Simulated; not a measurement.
Runs of the program on TaTi. Symmetry: Cmmm, No. 65, orthorhombic system. Conventional cell: a = 3.266 Å, b = 4.595 Å, c = 4.684 Å, α = 90.00°, β = 90.00°, γ = 90.00°. Ta (site symmetry mmm) is surrounded by 4 Ta at 2.82 Å and 4 Ti at 2.86 Å. Ti (site symmetry mmm) is surrounded by 4 Ti at 2.82 Å and 4 Ta at 2.86 Å. The cell comes from a database or a generator and needn't be the stable form of this composition.

```tsv
task	level	potentials or basis	cutoff (eV)	basis error allowed	pressure (GPa)
band structure	PBEsol	all-electron LAPW, scalar-relativistic	272	0.001 eV/atom	-4.4
band structure	PBEsol	all-electron PAW datasets made for the crystal	240	-	-4.4
band structure	LDA	all-electron LAPW, scalar-relativistic	272	0.001 eV/atom	-9.2
band structure	PBEsol	all-electron LAPW, non-relativistic	267	0.001 eV/atom	(a)
band structure	PBEsol	all-electron LAPW, inner shells corrected to Dirac's equation	272	0.001 eV/atom	-4.4
```

Alike in all rows: no spin polarisation; cell as given; k mesh 10 × 10 × 6; smearing fermi-dirac 0.05 eV.

Question: Fill in the values left out.

Answer: (a) -1.6.

Caveats: relativity is left out, which matters for the heavier elements (some runs).

Not every run made on this cell is shown here.

Wall-clock times with 2 atoms in the input: LDA band structure, 44 s; PBEsol band structure (4 runs), 44 s to 2.3 min each. They ran on one thread of Arm Neoverse V2 or Intel Xeon at 2.5 GHz (Skylake/Cascade Lake). Each time covers all that its run computed. The hosts were shared, so the times are rough. The program was a development build.
